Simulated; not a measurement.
**A run on Ta₂Si that went wrong**

Intended: Ta₂Si, PBE, plane waves and PAW. The input:

```yaml
crystal:
  lattice:
    - [-5.835028628, 5.835028628, 4.768992642]
    - [5.835028628, -5.835028628, 4.768992642]
    - [5.835028628, 5.835028628, -4.768992642]
  atoms:
    - { symbol: Ta, position: [0.66359321, 0.83640679, 0.5] }
    - { symbol: Ta, position: [0.83640679, 0.33640679, 0.17281358] }
    - { symbol: Ta, position: [0.33640679, 0.16359321, 0.5] }
    - { symbol: Ta, position: [0.16359321, 0.66359321, 0.82718642] }
    - { symbol: Si, position: [0.25, 0.25, 0.0] }
    - { symbol: Si, position: [0.75, 0.75, 0.0] }
basis:
  ecutwfc: 420
kpoints:
  mp_grid: { grid: [4, 4, 4] }
hamiltonian:
  xc: pbe
scf:
  occupations: { method: gaussian, width: 0.1 }
  max_iter: 91
output:
  forces: true
  stress: true
  eigenvalues: true
```

Command:

```bash
dft run input.yaml --threads 1 --pin off --max-ram 2560MiB --backend cpu --events-out ev --progress --plain --runs-dir out
```

From the log (HF is the Harris–Foulkes energy, dr2 the density residual in eV):

```text
band count auto-derived: 43, from the close of a first SCF at 36 (N_el = 60.0; filled up to band 30; 36 by the electrons, moments and atoms)
Pseudopotential: Ta, paw, valence charge 13, recommended cutoff 420 eV (normal)
Pseudopotential: Si, paw, valence charge 4, recommended cutoff 420 eV (normal)
Crystal: 6 atoms, lattice volume = 649.490 Å³
Basis set: ecut = 420 eV, 12703 PW (Γ), exchange–correlation on 128×128×128 points (8 copies of the dense FFT grid, shifted against one another)
Bands: 36, of which v1, the nominal top of the filled ones, is band 30 counted from 1 (29 counted from 0)
Symmetry: 16 space group operations
Space group: I4/mcm (ITA 140), of the structure as read, at distance tolerance 8.7e-5 Å
k-points: 13 of 64
Initial density: superposition of atomic densities, corrected by the library's trained network
SCF iter   1: HF=-40956.349707 eV  Δρ=1.29e-2  dr2=5.56e0
SCF iter   2: HF=-40956.552728 eV  Δρ=2.50e-2  dr2=7.35e0
SCF iter   3: HF=-40956.284588 eV  Δρ=1.59e-2  dr2=4.27e0
SCF iter   4: HF=-40956.124919 eV  Δρ=3.27e-3  dr2=9.93e-2
   ...
SCF iter  19: HF=-40956.147083 eV  Δρ=3.98e-6  dr2=5.43e-7
SCF iter  20: HF=-40956.147083 eV  Δρ=2.10e-6  dr2=1.44e-7
SCF iter  21: F=-40956.147083 eV  HF=-40956.147083 eV  Δρ=5.27e-7  dr2=1.47e-9
SCF 1, on 36 bands, converged in 21 iterations: F = -40956.147083 eV; the run's SCF on all bands comes behind
The result of the SCF on 36 bands, without a stress, told ahead of the SCF on all bands, whose result is the run's:
SCF converged after 21 iterations
Free energy (F): -40956.147083 eV
E sigma→0 (E₀):  -40955.938228 eV
Entropy (-TS):   -0.417709 eV (-69.618 meV/atom)
Fermi energy:    -0.509003 eV
--- Forces (eV/Å), atoms counted from 1 ---
  atom   1  Ta    -0.11857972     0.11857972     0.00000000
  atom   2  Ta    -0.11857972    -0.11857972     0.00000000
  atom   3  Ta     0.11857972    -0.11857972     0.00000000
  atom   4  Ta     0.11857972     0.11857972     0.00000000
  atom   5  Si     0.00000000    -0.00000000     0.00000000
  atom   6  Si     0.00000000    -0.00000000     0.00000000
```

**Question.** Which fault does the input hold?
A. Starting moments without spin polarisation
B. An atom left out of the cell, with fixed occupations
C. Lattice vectors in bohr read as angstrom
D. A relaxation cut at too few steps
E. An unconverged density accepted at the iteration limit

**Answer.** C. Every length is 1.89 times too long, so the atoms are nearly free. The cure is the vectors in angstrom.

The change to the input (which also takes the mesh and iteration limit of the reference run):

```diff
 crystal:
   lattice:
-    - [-5.835028628, 5.835028628, 4.768992642]
-    - [5.835028628, -5.835028628, 4.768992642]
-    - [5.835028628, 5.835028628, -4.768992642]
+    - [-3.0877629443, 3.0877629443, 2.5236412193]
+    - [3.0877629443, -3.0877629443, 2.5236412193]
+    - [3.0877629443, 3.0877629443, -2.5236412193]
 kpoints:
-  mp_grid: { grid: [4, 4, 4] }
+  mp_grid: { grid: [10, 10, 10] }
 scf:
-  max_iter: 91
```

Result of the mended run: a pressure of 2.79 GPa, a largest force of 0.073 eV/Å, no gap. The faulty run's energy lay 8.01 eV per atom higher.

The mended run took 19 s on 1 thread of Intel(R) Xeon(R) Processor @ 2.70GHz (shared host), peak memory 0.54 GiB.